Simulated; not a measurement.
# SnTePbSe (P4/mmm): reference runs

How does SnTePbSe come out in PBE? The cell is run as given and disturbed.

Everything below comes from runs of the program. Logs are shortened: lines on timing, memory, paths and dates and some standing lists are left out, and cuts for length are marked.

## 1. The structure

Symmetry: P4/mmm, No. 123, tetragonal system. The conventional cell has a = 4.490 Å, b = 4.490 Å, c = 6.335 Å, α = 90.00°, β = 90.00°, γ = 90.00°. Pb (site symmetry 4/mmm) is surrounded by 2 Se at 3.17 Å and 4 Te at 3.17 Å. Around Te (site symmetry 4/mmm) lie 2 Sn at 3.17 Å and 4 Pb at 3.17 Å. Around Sn (site symmetry 4/mmm) lie 2 Te at 3.17 Å and 4 Se at 3.17 Å. Se (site symmetry 4/mmm) is surrounded by 2 Pb at 3.17 Å and 4 Sn at 3.17 Å.

The cell comes from a database or a generator and needn't be the stable form of this composition.

## 2. Single point, PBE

File input.yaml:

```yaml
crystal:
  lattice:
    - [4.489664, 0.0, 0.0]
    - [0.0, 4.489664, 0.0]
    - [0.0, 0.0, 6.334665]
  atoms:
    - { symbol: Pb, position: [0.0, 0.0, 0.0] }
    - { symbol: Te, position: [0.5, 0.5, 0.0] }
    - { symbol: Sn, position: [0.5, 0.5, 0.5] }
    - { symbol: Se, position: [0.0, 0.0, 0.5] }
hamiltonian:
  xc: pbe
  pseudopotentials: { kind: paw }
kpoints:
  mp_grid: { grid: [6, 6, 4] }
scf:
  occupations: { method: fermi_dirac, width: 0.05 }
output:
  forces: true
  stress: true
  eigenvalues: true
```

Potentials or basis: built-in PAW.

On the command line:

```bash
> dft run input.yaml --threads 2 --pin off --max-ram 5120MiB --backend cpu --events-out ev --progress --plain --runs-dir out
```

The program printed:

```text
Warning: RAYON_NUM_THREADS=2 ignored (pool sized by the plan → 2); use --threads N
Engine: dft, x86_64-unknown-linux-gnu
Pseudopotentials: kind: paw
Pseudopotential: Pb, paw, valence charge 14, recommended cutoff 420 eV (normal), Pb.paw
Pseudopotential: Te, paw, valence charge 16, recommended cutoff 420 eV (normal), Te.paw
Pseudopotential: Sn, paw, valence charge 14, recommended cutoff 420 eV (normal), Sn.paw
Pseudopotential: Se, paw, valence charge 16, recommended cutoff 420 eV (normal), Se.paw
Functional definition: PBE
  parameter kappa = 0.804
  parameter beta = 0.06672455060314922
  exchange = pbe_x(kappa = kappa, mu = beta*pi^2/3)
  correlation = pbe_c(beta = beta)
Crystal: 4 atoms, lattice volume = 127.688 Å³
Basis set: ecut = 420 eV, 2477 PW (Γ), exchange–correlation on 64×64×90 points (8 copies of the dense FFT grid, shifted against one another)
Bands: 36, of which v1, the nominal top of the filled ones, is band 30 counted from 1 (29 counted from 0)
Symmetry: 16 space group operations
Space group: P4/mmm (ITA 123), of the structure as read, at distance tolerance 5.0e-5 Å
k-points: 30 of 144
Non-local potential: Pb, projectors of the file, l = 0: 2, l = 1: 2, l = 2: 2, l = 3: 2
Non-local potential: Te, projectors of the file, l = 0: 2, l = 1: 2, l = 2: 2, l = 3: 2
Non-local potential: Sn, projectors of the file, l = 0: 2, l = 1: 2, l = 2: 2, l = 3: 2
Non-local potential: Se, projectors of the file, l = 0: 2, l = 1: 2, l = 2: 3, l = 3: 1
PAW form: soft (Blöchl's): semilocal exchange-correlation on the pseudo side does not see the compensation charge
PAW one-centre angular grid: Pb, 590 points (default); XC on 64 Gauss nodes
PAW one-centre angular grid: Te, 590 points (default); XC on 64 Gauss nodes
PAW one-centre angular grid: Sn, 590 points (default); XC on 64 Gauss nodes
PAW one-centre angular grid: Se, 590 points (default); XC on 64 Gauss nodes
Initial density: superposition of atomic densities (neutral atoms: chi_scale 0, normalization atom), corrected by the library's trained network
Initial wavefunctions: pseudopotential atomic-orbital guess
Functional: x = pbe(κ = 0.804, μ = 0.2195149727645171), c = pbe(β = 0.06672455060314922)
SCF iter   1: F=—  HF=-30381.166843 eV  |F-HF|=—  |Δ(HF+E_count)|=         —  Δρ=9.15e-4  dr2=3.57e-3  ethr=1.77e-3  ⟨swp⟩=8.3  Hψ=4713  notcnv=0
preconditioner: auto → Resta (q_TF=auto, 2.406 Å⁻¹)  ε∞=3.2  [insulator: Δε(μ)=0.366 eV  Ē_g=12.033 eV  σ=0.050 eV  W_gap=0.95  n_scr=28 (ndim 8)  ℏωp=18.0 eV  f_vac=0.021  D(μ)=0.03/eV (n_scr^D=0)  ε∞_Penn≈3.2]
SCF iter   2: F=—  HF=-30381.163766 eV  |F-HF|=—  |Δ(HF+E_count)|=   3.08e-3  Δρ=4.54e-4  dr2=4.92e-4  ethr=5.94e-6  ⟨swp⟩=2.0  Hψ=2082  notcnv=0
SCF iter   3: F=—  HF=-30381.163708 eV  |F-HF|=—  |Δ(HF+E_count)|=   5.86e-5  Δρ=1.82e-4  dr2=6.91e-5  ethr=8.20e-7  ⟨swp⟩=2.0  Hψ=1643  notcnv=0
SCF iter   4: F=—  HF=-30381.163698 eV  |F-HF|=—  |Δ(HF+E_count)|=   9.55e-6  Δρ=6.41e-5  dr2=6.31e-6  ethr=1.15e-7  ⟨swp⟩=2.0  Hψ=1268  notcnv=0
SCF iter   5: F=—  HF=-30381.163702 eV  |F-HF|=—  |Δ(HF+E_count)|=   3.95e-6  Δρ=1.87e-5  dr2=5.92e-7  ethr=1.05e-8  ⟨swp⟩=2.0  Hψ=1953  notcnv=0
SCF iter   6: F=-30381.163702 eV  HF=-30381.163702 eV  |F-HF|=1.23e-8  |Δ(HF+E_count)|=   4.99e-8  Δρ=6.50e-6  dr2=6.32e-8  ethr=1.67e-10  ⟨swp⟩=8.5  Hψ=5323  notcnv=0
SCF 1 converged in 6 iterations: F = -30381.163702 eV  dr2 = 6.32e-8
SCF converged after 6 iterations
Free energy (F): -30381.163702 eV
Harris-Foulkes:  -30381.163702 eV  (|F-HF|=1.23e-8)
Internal energy: -30381.163332 eV  (E = F + TS)
E sigma→0 (E₀):  -30381.163517 eV
Entropy (-TS):   -0.000370 eV (-0.092 meV/atom)
Fermi energy:    8.443087 eV
--- Per-component energies (eV) ---
  E_band       = -827.205313
  E_kinetic    = 769.261579
  E_local      = -5880.691051  (includes V_loc(G=0)·N_el)
  E_nonlocal   = -588.742197
  E_hartree    = 3073.021416
  E_xc         = -832.038202
  E_vxc        = -430.407077  (∫ρ·V_xc dr)
  E_paw        = -21110.425758  (= ΣΔE_a)
  E_vpaw       = -842.679318  (= ΣTr[D̂ρ^β])
  E_aug_tail   = -0.000740  (compensation charges beyond the density's cutoff)
  E_ewald      = -5811.548380
  E_smearing   = -0.000370  (= −TS)
  E_closure    = 0.000000  (closes the sum)
  Σ components = -30381.163702   (vs F -30381.163702, Δ=0.00e0)
--- Forces (eV/Å), atoms counted from 1 ---
  atom   1  Pb    -0.00000000     0.00000000     0.00000000
  atom   2  Te     0.00000000     0.00000000     0.00000000
  atom   3  Sn     0.00000000     0.00000000     0.00000000
  atom   4  Se    -0.00000000     0.00000000     0.00000000
  max |Σ_I F_I| component: 2.37e-29 eV/Å
--- Stress (GPa, compression-positive) ---
       -0.230599       0.000000       0.000000
        0.000000      -0.230599       0.000000
        0.000000       0.000000      -0.158031
  P = ⅓ Tr σ = -0.2064 GPa (-2.064 kbar)
--- Band table (eV; the first three rows and the last of 30) ---
  k-point 0: bands = ["-38.9527", "-38.9520", "-38.9429", "-38.9429", "-38.9410", "-28.1897", "-28.1806", "-28.1806", "-28.1797", "-28.1732", "-13.3091", "-13.3041", "-13.2979", "-13.2979", "-13.2936", "-8.6421", "-8.6207", "-8.6204", "-8.5892", "-8.5892", "-4.5001", "-3.0318", "1.4407", "2.9678", "3.5732", "5.2461", "5.2461", "6.5887", "6.6169", "6.6169", "11.5431", "12.1000", "12.1000", "12.2026", "13.4786", "13.4786"]
  k-point 1: bands = ["-38.9527", "-38.9520", "-38.9429", "-38.9429", "-38.9410", "-28.1896", "-28.1806", "-28.1806", "-28.1797", "-28.1732", "-13.3089", "-13.3041", "-13.2980", "-13.2980", "-13.2936", "-8.6376", "-8.6207", "-8.6204", "-8.5894", "-8.5894", "-4.3873", "-3.2267", "1.3476", "2.3632", "4.6802", "5.4137", "5.4137", "6.3773", "6.3773", "7.3902", "10.4297", "11.7438", "12.0508", "12.0508", "12.8709", "13.2234"]
  k-point 2: bands = ["-38.9527", "-38.9520", "-38.9429", "-38.9429", "-38.9410", "-28.1896", "-28.1806", "-28.1806", "-28.1797", "-28.1732", "-13.3088", "-13.3041", "-13.2981", "-13.2981", "-13.2936", "-8.6331", "-8.6207", "-8.6204", "-8.5896", "-8.5896", "-4.2233", "-3.4720", "1.4635", "1.8034", "5.8102", "5.8102", "5.9108", "5.9108", "6.6025", "6.9547", "10.2398", "10.7287", "12.0999", "12.0999", "12.2224", "12.5115"]
  k-point 29: bands = ["-38.9527", "-38.9519", "-38.9429", "-38.9429", "-38.9410", "-28.1891", "-28.1807", "-28.1807", "-28.1801", "-28.1719", "-13.3032", "-13.3032", "-13.2996", "-13.2996", "-13.2938", "-8.6865", "-8.6000", "-8.5958", "-8.5958", "-8.5826", "-3.7750", "-2.2072", "0.2109", "1.5564", "4.0825", "4.0825", "4.4952", "4.4952", "7.3884", "7.9717", "9.6925", "9.8546", "12.4472", "12.4472", "13.7831", "13.7831"]
```

It took 2.8 s on 2 threads of AMD EPYC 7B13 (Zen 3), shared host; peak memory 0.55 GiB.

What came out:

* Free energy: -30381.1637 eV
* Pressure: -0.2 GPa
* Band gap on the k mesh: 0.36 eV, direct

Levels at points of the mesh, in eV from the valence-band top:
```
              k point  band 27  band 28  band 29  band 30  band 31  band 32  band 33  band 34
   (0.00, 0.00, 0.00)    -3.01    -1.67    -1.64    -1.64     3.29     3.84     3.84     3.95
  (0.00, 0.00, -0.50)    -2.35    -2.35    -1.65    -1.30     1.98     2.47     3.84     3.84
  (0.00, -0.50, 0.00)    -1.60    -1.28    -0.73    -0.68     1.25     1.50     1.60     1.81
 (0.00, -0.50, -0.50)    -1.30    -1.11    -0.10     0.00     0.36     0.79     0.99     1.22
 (-0.50, -0.50, 0.00)    -3.15    -2.98    -2.98    -2.90     3.29     3.29     4.66     4.66
(-0.50, -0.50, -0.50)    -3.76    -3.76    -0.87    -0.29     1.44     1.60     4.19     4.19
```

A k mesh can miss the band edges.

## 3. Single point, PBE (atoms moved at random, drawn with an rms of 0.05 Å)

File input.yaml:

```yaml
crystal:
  lattice:
    - [4.489664, 0.0, 0.0]
    - [0.0, 4.489664, 0.0]
    - [0.0, 0.0, 6.334665]
  atoms:
    - { symbol: Pb, position: [0.004108, 0.008714, 0.001686] }
    - { symbol: Te, position: [0.506844, 0.505152, 0.002751] }
    - { symbol: Sn, position: [0.498877, 0.503248, 0.502565] }
    - { symbol: Se, position: [-0.003902, -0.004572, 0.497128] }
hamiltonian:
  xc: pbe
  pseudopotentials: { kind: paw }
kpoints:
  mp_grid: { grid: [6, 6, 4] }
scf:
  occupations: { method: fermi_dirac, width: 0.05 }
output:
  forces: true
  stress: true
  eigenvalues: true
```

Potentials or basis: built-in PAW.

On the command line:

```bash
> dft run input.yaml --threads 2 --pin off --max-ram 5120MiB --backend cpu --events-out ev --progress --plain --runs-dir out
```

It took 11 s on 2 threads of AMD EPYC 7B13 (Zen 3), shared host; peak memory 0.62 GiB.

Results (log left out):

- Free energy: -30381.1623 eV
- Pressure: -0.2 GPa
- Largest force: 0.055 eV/Å
- Band gap on the k mesh: 0.35 eV, direct

Forces in eV/Å, atoms in the order of the input:
```
Pb   0.013 -0.030  0.003
Te  -0.038  0.002 -0.036
Sn   0.016  0.051 -0.015
Se   0.010 -0.023  0.048
```

Levels at points of the mesh, in eV from the valence-band top:
| k point | band 28 | band 29 | band 30 | band 31 | band 32 | band 33 |
| --- | --- | --- | --- | --- | --- | --- |
| (0.00, 0.00, 0.00) | -1.67 | -1.64 | -1.64 | 3.28 | 3.84 | 3.84 |
| (0.00, 0.00, -0.50) | -2.35 | -1.66 | -1.29 | 1.97 | 2.48 | 3.80 |
| (0.00, -0.50, 0.00) | -1.29 | -0.73 | -0.67 | 1.24 | 1.49 | 1.60 |
| (0.00, -0.50, -0.50) | -1.11 | -0.11 | 0.00 | 0.35 | 0.79 | 1.00 |
| (-0.50, 0.00, 0.00) | -1.28 | -0.73 | -0.68 | 1.24 | 1.49 | 1.60 |
| (-0.50, 0.00, -0.50) | -1.11 | -0.11 | 0.00 | 0.35 | 0.79 | 0.99 |
| (-0.50, -0.50, 0.00) | -2.98 | -2.98 | -2.90 | 3.27 | 3.29 | 4.66 |
| (-0.50, -0.50, -0.50) | -3.76 | -0.87 | -0.29 | 1.43 | 1.60 | 4.18 |

Caveat: spin-orbit coupling is left out, which as a rule narrows the gap of such compounds by several tenths of an eV. A k mesh can miss the band edges.
